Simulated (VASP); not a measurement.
# HgSe (Fm-3m) in VASP: equation of state

How stiff is HgSe in PBE, and what volume does it want? The cell is scaled to several volumes.

Program: VASP 6.6.1. These are calculated values, not measurements. Logs are shortened: lines on timing, memory, paths and dates and some standing lists are left out, and cuts for length are marked.

## 1. The crystal as given

Symmetry: Fm-3m, No. 225, cubic system. The conventional cell has a = 5.809 Å, b = 5.809 Å, c = 5.809 Å, α = 90.00°, β = 90.00°, γ = 90.00°. Hg (site symmetry m-3m) has 6 Se at 2.90 Å as nearest neighbours. Se (site symmetry m-3m) has 6 Hg at 2.90 Å as nearest neighbours.

Measurements of this composition are mostly on another form, of space group No. 216.

## 2. Equation of state, PBE, 23.04 Å³/atom (volume scaled by 0.94)

Input file INCAR:

```
SYSTEM = HgSe
PREC = Accurate
ENCUT = 520
EDIFF = 1E-7
ISMEAR = -1
SIGMA = 0.05
LREAL = .False.
LASPH = .True.
NELM = 60
ALGO = Normal
ISIF = 2
LWAVE = .False.
LCHARG = .False.
GGA = PE
NBANDS = 16
```

Input file KPOINTS:

```
Automatic mesh
0
Gamma
  8 8 8
  0 0 0
```

Input file POSCAR:

```
HgSe
1.0
    0.0000000000      2.8453175664      2.8453175664
    2.8453175664      0.0000000000      2.8453175664
    2.8453175664      2.8453175664      0.0000000000
Hg Se
1 1
Direct
    0.0000000000      0.0000000000      0.0000000000
    0.5000000000      0.5000000000      0.5000000000
```

Potentials or basis: VASP PAW PBE potentials, release 64 (Hg, Se).

The run is started by

```console
> cat potpaw_PBE.64/Hg/POTCAR potpaw_PBE.64/Se/POTCAR > POTCAR
> mpirun -np 1 vasp_std > vasp.out
```

OUTCAR:

```text
SYSTEM = HgSe
   PREC = Accurate
   ENCUT = 520
   EDIFF = 1E-7
   ISMEAR = -1
   LREAL = .False.
   LASPH = .True.
   NELM = 60
   ISIF = 2
   GGA = PE

 Found     29 irreducible k-points:

 Following reciprocal coordinates:
            Coordinates               Weight
  0.000000  0.000000  0.000000      1.000000
  0.125000  0.000000  0.000000      8.000000
  0.250000  0.000000  0.000000      8.000000
  0.375000  0.000000  0.000000      8.000000
  0.500000  0.000000  0.000000      4.000000
  0.125000  0.125000  0.000000      6.000000
   k-points           NKPTS =     29   k-points in BZ     NKDIM =     29   number of bands    NBANDS=     16
   number of dos      NEDOS =    301   number of ions     NIONS =      2
   total plane-waves  NPLWV =  27000
   dimension x,y,z NGX =    30 NGY =   30 NGZ =   30
   dimension x,y,z NGXF=    60 NGYF=   60 NGZF=   60
   ions per type =               1   1
   NGX,Y,Z   is equivalent  to a cutoff of  12.39, 12.39, 12.39 a.u.
   NGXF,Y,Z  is equivalent  to a cutoff of  24.79, 24.79, 24.79 a.u.
 SYSTEM =  HgSe
   PREC   = accura    normal or accurate (medium, high low for compatibility)
   ISTART =      0    job   : 0-new  1-cont  2-samecut
   ICHARG =      2    charge: 1-file 2-atom 10-const
   ISPIN  =      1    spin polarized calculation?
   LNONCOLLINEAR =      F non collinear calculations
   LSORBIT =      F    spin-orbit coupling
   LASPH  =      T    aspherical Exc in radial PAW
   ENCUT  =  520.0 eV  38.22 Ry    6.18 a.u.   7.48  7.48  7.48*2*pi/ulx,y,z
   NELM   =     60;   NELMIN=  2; NELMDL= -5     # of ELM steps
   EDIFF  = 0.1E-06   stopping-criterion for ELM
   LREAL  =      F    real-space projection
   EDIFFG = 0.1E-05   stopping-criterion for IOM
   NSW    =      0    number of steps for IOM
   IBRION =     -1    ionic relax: 0-MD 1-quasi-New 2-CG
   NFREE  =      0    steps in history (QN), initial steepest desc. (CG)
   ISIF   =      2    stress and relaxation
   ISYM   =      2    0-nonsym 1-usesym 2-fastsym
   POTIM  = 0.5000    time-step for ionic-motion
   TEBEG  =    0.0;   TEEND  =   0.0 temperature during run
   PSTRESS=    0.0 pullay stress
   NELECT =      18.0000    total number of electrons
   NUPDOWN=      -1.0000    fix difference up-down
   EMIN   =  10.00;   EMAX   =-10.00  energy-range for DOS
   EFERMI =   0.00;   METHOD = LEGACY
   ISMEAR =    -1;   SIGMA  =   0.05  broadening in eV -4-tet -1-fermi 0-gaus
   EFERMI_NEDOS =   21; number of points for ismear=-14 and -15
   IALGO  =     38    algorithm
   IMIX   =      4    mixing-type and parameters
     AMIX     =   0.40;   BMIX     =  1.00
     AMIX_MAG =   1.60;   BMIX_MAG =  1.00
  volume/ion in A,a.u.               =      23.04       155.45
  Fermi-wavevector in a.u.,A,eV,Ry     =   1.196809  2.261641 19.488336  1.432352
  Thomas-Fermi vector in A             =   2.332740
   LORBIT       =      0    0 simple, 1 ext, 2 COOP (PROOUT), +10 PAW based schemes
   GGA     = PE    functional components
   LHFCALC =     F    Hartree Fock is set to
   AEXX    =    0.0000 exact exchange contribution
   IVDW    =     0    specifies the selected vdW correction
   LEPSILON=     F    determine dielectric tensor
   LRPA    =     F    only Hartree local field effects (RPA)
 non-spin polarized calculation
  energy-cutoff  :      520.00
  volume of cell :       46.07
 maximum number of plane-waves:      1254
 NGX is ok and might be reduce to    30
   NGX = 15   NGY = 15   NGZ = 15

 number of electron      18.0000004 magnetization

 Free energy of the ion-electron system (eV)
  ---------------------------------------------------
  ext. energy  EPLUGINS =         0.00000000
  ---------------------------------------------------
  free energy    TOTEN  =        -3.74997996 eV

  energy without entropy =       -3.73918625  energy(sigma->0) =       -3.74458311

 E-fermi :   3.2652     XC(G=0): -10.3346

 val. band max:        3.2596682613   @ k =  -0.3750   0.5000   0.1250
 cond. band min:       3.2750499995   @ k =  -0.2500   0.1250   0.0000
 fundamental gap:      0.0153817382
 Fermi energy:         3.2652222072

 k-point     1 :       0.0000    0.0000    0.0000
  band No.  band energies     occupation
      1     -10.5054      2.00000
      2      -3.3666      2.00000
      3      -3.3666      2.00000
      4      -3.3462      2.00000
      5      -3.3462      2.00000
      6      -3.3462      2.00000
[... 8 lines left out ...]
     15      13.0750      0.00000
     16      13.0925      0.00000

 k-point     2 :       0.1250    0.0000    0.0000
  band No.  band energies     occupation
      1     -10.3759      2.00000
      2      -3.4523      2.00000
      3      -3.4523      2.00000
      4      -3.3812      2.00000
      5      -3.3084      2.00000
      6      -3.3084      2.00000
[... 8 lines left out ...]
     15      13.0753      0.00000
     16      13.0753      0.00000

 k-point     3 :       0.2500    0.0000    0.0000
  band No.  band energies     occupation
      1     -10.0285      2.00000
      2      -3.6486      2.00000
      3      -3.6486      2.00000
      4      -3.5477      2.00000
      5      -3.2094      2.00000
      6      -3.2094      2.00000
[... 8 lines left out ...]
     15      13.7837      0.00000
     16      13.7837      0.00000

 k-point     4 :       0.3750    0.0000    0.0000
  band No.  band energies     occupation
      1      -9.6113      2.00000
      2      -3.9424      2.00000
      3      -3.8269      2.00000
      4      -3.8269      2.00000
      5      -3.1068      2.00000
      6      -3.1068      2.00000
[... 8 lines left out ...]
     15      14.9189      0.00000
     16      14.9189      0.00000

 k-point     5 :       0.5000    0.0000    0.0000
  band No.  band energies     occupation
      1      -9.4076      2.00000
      2      -4.2043      2.00000
      3      -3.8963      2.00000
      4      -3.8963      2.00000
      5      -3.0633      2.00000
      6      -3.0633      2.00000
[... 8 lines left out ...]
     15      15.7438      0.00000
     16      15.7438      0.00000

 k-point     6 :       0.1250    0.1250    0.0000
  band No.  band energies     occupation
      1     -10.3388      2.00000
      2      -3.5681      2.00000
      3      -3.3795      2.00000
      4      -3.3445      2.00000
      5      -3.3149      2.00000
      6      -3.3149      2.00000
[... 8 lines left out ...]
     15      14.6683      0.00000
     16      14.6683      0.00000

 [... further k-points ...]

------------------------ aborting loop because EDIFF is reached ----------------------------------------

  FORCE on cell =-STRESS in cart. coord.  units (eV):
  Direction    XX          YY          ZZ          XY          YZ          ZX
  --------------------------------------------------------------------------------------
  -------------------------------------------------------------------------------------
  Total        1.1450480      1.1450480      1.1450480     -0.0000000     -0.0000000      0.0000000
  in kB       39.8209874     39.8209874     39.8209874     -0.0000000     -0.0000000      0.0000000
  external PRESSURE =      39.8209874 kB  Pullay stress =       0.0000000 kB

 VOLUME and BASIS-vectors are now :
 -----------------------------------------------------------------------------
  energy-cutoff  :      520.00
  volume of cell :       46.07
      direct lattice vectors                 reciprocal lattice vectors
     0.000000000  2.845317566  2.845317566    -0.175727309  0.175727309  0.175727309
     2.845317566  0.000000000  2.845317566     0.175727309 -0.175727309  0.175727309
     2.845317566  2.845317566  0.000000000     0.175727309  0.175727309 -0.175727309

 POSITION                                       TOTAL-FORCE (eV/Angst)
 -----------------------------------------------------------------------------------
      0.00000      0.00000      0.00000         0.000000     -0.000000     -0.000000
      2.84532      2.84532      2.84532        -0.000000      0.000000      0.000000
 -----------------------------------------------------------------------------------
    total drift:                               -0.000000      0.000000      0.000000

  FREE ENERGIE OF THE ION-ELECTRON SYSTEM (eV)
  ---------------------------------------------------
  free  energy   TOTEN  =        -3.7499799643 eV

  energy  without entropy=       -3.7391862505  energy(sigma->0) =       -3.74458311
```

Wall time 16 s (1 thread of Intel Xeon Platinum 8488C (Sapphire Rapids), shared host); peak memory 0.18 GiB.

What came out:

```yaml
Free_energy: -3.7500 eV
Pressure: 4.0 GPa
Band_gap_on_the_k_mesh: none (metal or under the smearing width)
```

## 3. Equation of state, PBE, 23.53 Å³/atom (volume scaled by 0.96)

Input file INCAR:

```
PREC     = Accurate       # precision mode
ENCUT    = 520            # plane-wave cutoff, eV
EDIFF    = 1E-7           # SCF threshold, eV
ISMEAR   = -1             # smearing method
SIGMA    = 0.05           # smearing width, eV
LREAL    = F              # projectors in reciprocal space
LASPH    = T              # aspherical terms in the spheres
NELM     = 80             # most SCF steps
ALGO     = Normal         # electronic algorithm
ISIF     = 2              # what is computed and relaxed
LWAVE    = F              # write WAVECAR
LCHARG   = F              # write CHGCAR
GGA      = PE             # functional
NBANDS   = 16             # bands
```

Input file KPOINTS:

```
regular mesh
0
Gamma
  8 8 8
```

Input file POSCAR:

```
HgSe
1.0
    0.0000000000      2.8653556743      2.8653556743
    2.8653556743      0.0000000000      2.8653556743
    2.8653556743      2.8653556743      0.0000000000
Hg Se
1 1
Direct
    0.0000000000      0.0000000000      0.0000000000
    0.5000000000      0.5000000000      0.5000000000
```

Potentials or basis: VASP PAW PBE potentials, release 64 (Hg, Se).

The run is started by

```console
> cat potpaw_PBE.64/Hg/POTCAR potpaw_PBE.64/Se/POTCAR > POTCAR
> mpirun -np 1 vasp_std > vasp.out
```

Wall time 16 s (1 thread of Intel Xeon Platinum 8488C (Sapphire Rapids), shared host); peak memory 0.18 GiB.

It converged, with:

```
Free energy            : -3.7699 eV
Pressure               : 2.4 GPa
Band gap on the k mesh : none (metal or under the smearing width)
```

## 4. Equation of state, PBE, 24.02 Å³/atom (volume scaled by 0.98)

Input file INCAR:

```
PREC = Accurate
ENCUT = 520
EDIFF = 1E-7
ISMEAR = -1
SIGMA = 0.05
LREAL = F
LASPH = T
NELM = 60
ALGO = Normal
ISIF = 2
LWAVE = F
LCHARG = F
GGA = PE
NBANDS = 16
```

Input file KPOINTS:

```
Automatic mesh
0
Gamma
  8 8 8
```

Input file POSCAR:

```
HgSe
1.0
    0.0000000000      2.8851173723      2.8851173723
    2.8851173723      0.0000000000      2.8851173723
    2.8851173723      2.8851173723      0.0000000000
Hg Se
1 1
Direct
    0.0000000000      0.0000000000      0.0000000000
    0.5000000000      0.5000000000      0.5000000000
```

The run is started by

```console
> cat potpaw_PBE.64/Hg/POTCAR potpaw_PBE.64/Se/POTCAR > POTCAR
> mpirun -np 1 vasp_std > vasp.out
```

Wall time 16 s (1 thread of Intel Xeon Platinum 8488C (Sapphire Rapids), shared host); peak memory 0.18 GiB.

It converged, with:

```
Free energy            : -3.7808 eV
Pressure               : 1.1 GPa
Band gap on the k mesh : none (metal or under the smearing width)
```

## 5. Equation of state, PBE, 25.00 Å³/atom (volume scaled by 1.02)

Input file INCAR:

```
ALGO     = Normal         # electronic algorithm
EDIFF    = 1E-7           # SCF threshold, eV
ENCUT    = 520            # plane-wave cutoff, eV
GGA      = PE             # functional
ISIF     = 2              # what is computed and relaxed
ISMEAR   = -1             # smearing method
LASPH    = True           # aspherical terms in the spheres
LCHARG   = False          # write CHGCAR
LREAL    = False          # projectors in reciprocal space
LWAVE    = False          # write WAVECAR
NBANDS   = 16             # bands
NELM     = 60             # most SCF steps
PREC     = Accurate       # precision mode
SIGMA    = 0.05           # smearing width, eV
```

Input file KPOINTS:

```
k-points
0
Gamma
  8 8 8
```

Input file POSCAR:

```
HgSe
1.0
    0.0000000000      2.9238484017      2.9238484017
    2.9238484017      0.0000000000      2.9238484017
    2.9238484017      2.9238484017      0.0000000000
Hg Se
1 1
Direct
    0.0000000000      0.0000000000      0.0000000000
    0.5000000000      0.5000000000      0.5000000000
```

The run is started by

```console
> cat potpaw_PBE.64/Hg/POTCAR potpaw_PBE.64/Se/POTCAR > POTCAR
> mpirun -np 1 vasp_std > vasp.out
```

Run time: 12 s. Hardware: 1 thread of Intel Xeon Platinum 8488C (Sapphire Rapids), shared host; peak memory 0.18 GiB.

Results (log left out):

| Item | Value |
| --- | --- |
| Free energy | -3.7801 eV |
| Pressure | -1.2 GPa |
| Band gap on the k mesh | none (metal or under the smearing width) |

## 6. Equation of state, PBE, 25.49 Å³/atom (volume scaled by 1.04)

Input file INCAR:

```
  PREC = Accurate
  ENCUT = 520
  EDIFF = 1E-7
  ISMEAR = -1
  SIGMA = 0.05
  LREAL = False
  LASPH = True
  NELM = 60
  ALGO = Normal
  ISIF = 2
  LWAVE = False
  LCHARG = False
  GGA = PE
  NBANDS = 16
```

Input file KPOINTS:

```
Automatic mesh
0
Gamma
  8 8 8
```

Input file POSCAR:

```
HgSe
1.0
    0.0000000000      2.9428349622      2.9428349622
    2.9428349622      0.0000000000      2.9428349622
    2.9428349622      2.9428349622      0.0000000000
Hg Se
1 1
Direct
    0.0000000000      0.0000000000      0.0000000000
    0.5000000000      0.5000000000      0.5000000000
```

Potentials or basis: VASP PAW PBE potentials, release 64 (Hg, Se).

The run is started by

```console
> cat potpaw_PBE.64/Hg/POTCAR potpaw_PBE.64/Se/POTCAR > POTCAR
> mpirun -np 1 vasp_std > vasp.out
```

Wall time 14 s (1 thread of Intel Xeon Platinum 8488C (Sapphire Rapids), shared host); peak memory 0.18 GiB.

The run converged. Its results:

| Item | Value |
| --- | --- |
| Free energy | -3.7701 eV |
| Pressure | -2.1 GPa |
| Band gap on the k mesh | none (metal or under the smearing width) |

## 7. Equation of state, PBE, 25.98 Å³/atom (volume scaled by 1.06)

Input file INCAR:

```
PREC = Accurate
ENCUT = 520
EDIFF = 1E-7
ISMEAR = -1
SIGMA = 0.05
LREAL = F
LASPH = T
NELM = 60
ALGO = Normal
ISIF = 2
LWAVE = F
LCHARG = F
GGA = PE
NBANDS = 16
```

Input file KPOINTS:

```
regular mesh
0
Gamma
  8 8 8
```

Input file POSCAR:

```
HgSe
1.0
    0.0000000000      2.9615796394      2.9615796394
    2.9615796394      0.0000000000      2.9615796394
    2.9615796394      2.9615796394      0.0000000000
Hg Se
1 1
Direct
    0.0000000000      0.0000000000      0.0000000000
    0.5000000000      0.5000000000      0.5000000000
```

The run is started by

```console
> cat potpaw_PBE.64/Hg/POTCAR potpaw_PBE.64/Se/POTCAR > POTCAR
> mpirun -np 1 vasp_std > vasp.out
```

It took 11 s on 1 thread of Intel Xeon Platinum 8488C (Sapphire Rapids), shared host; peak memory 0.18 GiB.

It converged, with:

```yaml
Free_energy: -3.7547 eV
Pressure: -3.0 GPa
Band_gap_on_the_k_mesh: none (metal or under the smearing width)
```

## 8. Equation of state, PBE

This step only gathers the single runs of the series.

What came out:

* Equilibrium volume: 24.47 Å³/atom
* Bulk modulus: 57 GPa
* Pressure derivative of the bulk modulus: 5.3

Energy against volume, from the lowest point:
| volume (Å³/atom) | energy (meV/atom) |
| --- | --- |
| 23.035 | 16.97 |
| 23.525 | 7.02 |
| 24.015 | 1.54 |
| 24.506 | 0.00 |
| 24.996 | 1.92 |
| 25.486 | 6.92 |
| 25.976 | 14.61 |

The run has no spin-orbit coupling, so splittings on Hg are missing.
